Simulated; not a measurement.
A crystal relaxed with r2SCAN has space group P-4m2 (No. 115) and a = 3.138 Å, c = 4.423 Å.

```json
{"atom": "Al", "site": "1c", "x": "0.5000", "y": "0.5000", "z": "0.5000"}
{"atom": "Ga", "site": "1a", "x": "0.0000", "y": "0.0000", "z": "0.0000"}
{"atom": "Xx", "site": "2g", "x": "0.5000", "y": "0.0000", "z": "0.7391"}
```

The r2SCAN gap is direct at Γ: 3.37 eV. HSE06 gives a direct gap of 4.16 eV at Γ. With PBE the gap is 2.85 eV and direct, at Γ. Meshes: r2SCAN 8×8×6, HSE06 6×6×4, PBE 8×8×6. r2SCAN's ε∞ is 4.8 along all three axes, to this precision.

Q: Which element is Xx?
A. N
B. As
C. Sb
D. P

A: A. Xx is N: AlGaN2 (P-4m2) from a database of computed structures. Around Al lie 4 N at 1.89 Å; around Ga lie 4 N at 1.95 Å; around N lie 2 Al at 1.89 Å and 2 Ga at 1.95 Å.

No spin polarisation and no zero-point or thermal motion.

The meshes of the hybrids are coarse, so their gaps aren't converged to the digits shown.

Timing: 8 timed runs behind this (inputs of 4 atoms) took 2.4 to 58 s of wall time each (median 16 s), on 2 threads of Arm Neoverse V2. Of these: PBE band structure, 3.8 s; HSE06 single point, 43 s. This isn't a like-for-like benchmark. The hosts were shared, so the times are rough. The program was a development build.
